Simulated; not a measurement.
SnSeS: a vibration from a frozen displacement

Level of theory: DFT r2SCAN, scalar-relativistic, plane waves, PAW. The runs took a 500 eV cutoff, a Γ-centred 9×9×4 mesh and Gaussian smearing (0.05 eV). No spin polarisation. Energies are free energies at this smearing, counted from the undisturbed cell; pressure is positive in compression.

The starting cell (as given, not relaxed at this level; it stands at -0.1 GPa, and it needn't be the usual structure):

```
Sn Se S
1.0
     3.76020    0.00000    0.00000
    -1.88010    3.25643    0.00000
     0.00000    0.00000    6.36403
Sn Se S
1 1 1
Direct
  0.33333 0.66667 0.00765
  0.00000 0.00000 0.75771
  0.66667 0.33333 0.23464
```

The cell holds layers and no dispersion correction was added, so their binding is poorly described.

Every Se atom is moved by x along the Cartesian unit vector (-0.699, -0.403, 0.591); the cell and all other atoms stay fixed. The cell's volume is 77.93 Å³; the moved atoms weigh 78.971 u together and the others 150.770 u.

```
  x (Å)  ΔE (meV/cell) total force on the moved atoms along the move (eV/Å) pressure (GPa)
-0.2000          96.00                                                0.8524         -1.9520
-0.1000          27.13                                                0.5042         -1.1222
 0.0000           0.00                                                0.0097         -0.0624
 0.0500           7.28                                               -0.3102          0.5751
 0.1500          77.51                                               -1.1418          2.1237
```

Problem. What frequency belongs to this motion?

Solution. The force constant is k = −dF/dx = 5.913 eV/Å², from the parabola through x = -0.1000, 0 and 0.0500. In every cell the moved atoms swing against the rest, so the mass is μ = m₁m₂/(m₁ + m₂) = 51.826 u, and ν̃ = 521.5 cm⁻¹ × √(|k|/μ) = 176 cm⁻¹. Steps this long are already anharmonic: the energies of the same points give k = 5.560 eV/Å², so the harmonic k is uncertain by that gap or more. The pattern needn't be a normal mode: ν̃² is then a weighted mean of the squared nonzero frequencies at the zone centre of this cell, taken without macroscopic field, so it lies between the lowest and the highest of them.

Problem. How far does the harmonic law reach?

Solution. At x = -0.200 Å, kx²/2 = 118.26 meV against the computed 96.00 meV (-18.8 %): the well softens in this direction at large amplitude.

Time and hardware: 5 of the runs behind this (r2SCAN single point; inputs of 3 atoms) needed 12 to 28 s of wall time each (median 27 s), on one thread (processor not recorded). Launch command: `dft run input.yaml --threads 1 --pin off --max-ram 1228MiB --backend cpu --events-out ev --progress --plain --runs-dir out`. The program was a development build.
